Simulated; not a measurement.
# NiTe2: one crystal by all-electron and frozen-core methods

Does the method matter for NiTe2? The same cell, functional and mesh are run with full-potential LAPW, PAW with frozen cores and datasets made for this crystal.

Computed with an electronic-structure code (DFT r²SCAN, scalar-relativistic, unless a step's input says otherwise).

## (1) The system as given

The structure is trigonal, space group P-3m1 (No. 164). Conventional cell: a = 3.867 Å, b = 3.867 Å, c = 5.362 Å, α = 90.00°, β = 90.00°, γ = 120.00°. Ni (site symmetry -3m) has 6 Te at 2.58 Å as nearest neighbours. Around Te (site symmetry 3m) lie 3 Ni at 2.58 Å.

Coordinates:

```
Ni Te
1.0
     3.86741    0.00000    0.00000
    -1.93371    3.34928    0.00000
     0.00000    0.00000    5.36185
Ni Te
1 2
Direct
  0.00000 0.00000 0.00000
  0.33333 0.66667 0.24192
  0.66667 0.33333 0.75808
```

Structure from a Materials Project entry, not relaxed further.

Atoms are numbered in the order of the input: Ni1, Te2, Te3.

## (2) Full-potential LAPW

The input, input.yaml:

```yaml
crystal:
  lattice:
    - [3.8674147845, 0.0, 0.0]
    - [-1.9337073922, 3.3492794503, 0.0]
    - [0.0, 0.0, 5.36184831]
  atoms:
    - { symbol: Ni, position: [0.0, 0.0, 0.0] }
    - { symbol: Te, position: [0.3333333333, 0.6666666667, 0.24191675] }
    - { symbol: Te, position: [0.6666666667, 0.3333333333, 0.75808325] }
kpoints:
  mp_grid: { grid: [12, 12, 8] }
  band_path:
    path:
      - [0.0, 0.0, 0.0]
      - [0.5, 0.0, 0.0]
      - [0.3333333333, 0.3333333333, 0.0]
      - [0.0, 0.0, 0.0]
      - [0.0, 0.0, 0.5]
      - [0.5, 0.0, 0.5]
      - [0.3333333333, 0.3333333333, 0.5]
      - [0.0, 0.0, 0.5]
      - [0.5, 0.0, 0.5]
    npoints: 14
scf:
  occupations: { method: fermi_dirac, width: 0.03 }
hamiltonian:
  xc: r2scan
  pseudopotentials: { kind: all_electron, lapw: { basis_error: 0.001 } }
output:
  forces: true
  stress: true
  eigenvalues: true
  populations: true
  dos: { projected: true, de: 0.2, e_range: [-14, 8] }
```

Launch:

```
$ dft run input.yaml --threads 1 --pin off --max-ram 4096MiB --backend cpu --events-out ev --progress --plain --runs-dir out
```

## (3) PAW with frozen cores

Changes to input.yaml since step 2:

```diff
@@ -27,3 +27,3 @@
   xc: r2scan
-  pseudopotentials: { kind: all_electron, lapw: { basis_error: 0.001 } }
+  pseudopotentials: { kind: paw }
 output:
@@ -32,3 +32,9 @@
   eigenvalues: true
+  efg: { contact_densities: true }
   populations: true
+  bader: true
   dos: { projected: true, de: 0.2, e_range: [-14, 8] }
+  write_density: true
+  write_potential: true
+  elf: true
+  volumetric_format: npy
```

## (4) Datasets made for this crystal

Changes to input.yaml since step 3:

```diff
@@ -22,3 +22,3 @@
       - [0.5, 0.0, 0.5]
-    npoints: 14
+    npoints: 8
 scf:
@@ -27,3 +27,3 @@
   xc: r2scan
-  pseudopotentials: { kind: paw }
+  pseudopotentials: { kind: all_electron, datasets: crystal }
 output:
@@ -33,8 +33 @@
   efg: { contact_densities: true }
-  populations: true
-  bader: true
-  dos: { projected: true, de: 0.2, e_range: [-14, 8] }
-  write_density: true
-  write_potential: true
-  elf: true
-  volumetric_format: npy
```

(Steps that only read results are left out.)

Q: Predict the outcome of this session. Wanted: pressure; gap; largest force; Bader charges; highest ELF.

**Answer**, as computed:

| quantity | value |
| --- | --- |
| pressure | LAPW 0.14, PAW 0.14, crystal datasets 0.14 GPa |
| gap (LAPW) | none |
| largest force | LAPW 0.011, PAW 0.008, crystal datasets 0.011 eV/Å |
| Bader charges (PAW) | Ni1 +0.08, Te2 -0.04 e |
| highest ELF (PAW) | 0.70, 1.29 Å from Te |

In words: The pressure is within half a GPa of zero, so the volume is close to equilibrium at this level. There is no gap at this level; the crystal is a metal here. Within 0.3 eV of the Fermi level the largest projected share is Te 5p (61 %). The projection holds only the free atom's occupied shells (Ni 4s, Ni 3d, Te 5s, Te 5p in this range). The field gradient at Te2, the largest by crystal datasets, is 10.04 by PAW and 10.51 by crystal datasets (10²¹ V/m²), within 5 %. No spin–orbit coupling: at heavy atoms the gradients can be off by tens of per cent for that reason. In pressure, PAW differs from LAPW by less than 0.01 GPa. LAPW took about 2 times as long as PAW (2.7 min against 82 s, on a shared host and with the outputs that each input asks for). Spin-orbit coupling is left out, though the cell holds Te; in elements this heavy it can shift bands and gaps by tenths of an eV. Spin polarisation is left out here, though a magnetic state may lie well lower.

Hardware for the timed runs behind this: one thread of Arm Neoverse V1. The machines were shared with other jobs. The program was a development build.
